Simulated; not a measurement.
**NaTiSi2O6: field gradients at two levels of theory**

Cell: a refined structure from the COD, its atoms then relaxed with PBE in this cell.

Space group C2/c (No. 15); a = 9.7020, b = 8.8798, c = 5.3045 Å, β = 106.83°.

| site | Wyckoff | site symmetry | x | y | z |
| --- | --- | --- | --- | --- | --- |
| Na | 4e | 2 | 0.5000 | 0.8012 | 0.7500 |
| Ti | 4e | 2 | 0.5000 | 0.4116 | 0.7500 |
| Si | 8f | 1 | 0.2959 | 0.0921 | 0.7441 |
| O9 | 8f | 1 | 0.1199 | 0.0851 | 0.6505 |
| O13 | 8f | 1 | 0.3650 | 0.2572 | 0.8111 |
| O17 | 8f | 1 | 0.3558 | 0.0099 | 0.5167 |

One atom of each set is listed; the run and its k-mesh use a cell of 20 atoms with edges of 6.58, 6.58, 5.30 Å.

First run. Level of theory: DFT, PBE, plane waves and PAW, scalar-relativistic, collinear spin, 420 eV cutoff, Γ-centred 5×5×7 k-points, Fermi–Dirac smearing 0.05 eV. Start moments as typed (μB): 1 on each Ti, none on the rest.

```csv
site,V_zz (10²¹ V/m²),η,m (μB)
Na,1.22,0.26,0.00
Ti,-1.58,0.22,0.65
Si,-2.96,0.21,0.00
O9,5.20,0.52,0.00
O13,6.13,0.11,0.00
O17,9.11,0.15,0.00
```

Second run. The same atoms and settings, except that the functional is r2SCAN and the cutoff is 500 eV.

Problem. Given the first result, estimate the second.

Solution. 

| site | V_zz | η | change of V_zz | m (μB) |
| --- | --- | --- | --- | --- |
| Na | 1.29 | 0.26 | +0.07 | 0.00 |
| Ti | 6.18 | 0.47 | – | 0.69 |
| Si | -3.03 | 0.19 | -0.07 | 0.00 |
| O9 | 5.24 | 0.43 | +0.04 | 0.00 |
| O13 | 6.00 | 0.16 | -0.13 | 0.00 |
| O17 | 9.03 | 0.15 | -0.08 | 0.00 |

The largest change of V_zz along a kept axis is on O13, from 6.13 to 6.00. The whole tensor moves most on Ti, by 5.22 along its most changed direction. In per cent, |V_zz| changes by +6 on Na, +3 on Si, -2 to +1 on O (all sites that start above 0.5, bar those whose gradient vanishes or changes sign or whose main axis turns by over 40°). On Ti the largest principal value lies along another axis in the second run, so the two V_zz can't be compared directly.

All moments are parallel here, as the start or the cell imposes; many such compounds order antiparallel, where fields and spin densities carried over to other atoms largely cancel. The magnetic order is the one that the run reached from its start moments, not necessarily the measured one.
For the first run: At this cell the principal stresses reach 5 GPa in size with PBE, which can matter for small gradients. With a gap of 0.16 eV under a smearing of 0.05 eV the band edges are partly filled, so small gradients can hang on the smearing and the k-mesh.
For the second run: The largest force is 0.5 eV/Å, so the atoms aren't at the calculated equilibrium and relaxing them would move these values. The program didn't check the stability of this electronic state in full, so a lower one may lie near. With a gap of 0.4 eV under a smearing of 0.05 eV the band edges are partly filled, so small gradients can hang on the smearing and the k-mesh.

Of two timed runs behind this (inputs of 20 atoms), the shorter took 3.5 min of wall time and the longer 5.4 min, on 4 threads of Intel Xeon Platinum 8375C (Ice Lake). Launch command: `dft run input.yaml --threads 4 --pin off --max-ram 8192MiB --backend cpu --events-out ev --progress --plain --runs-dir out`. The hosts were shared, so the times are rough. The program was a development build.
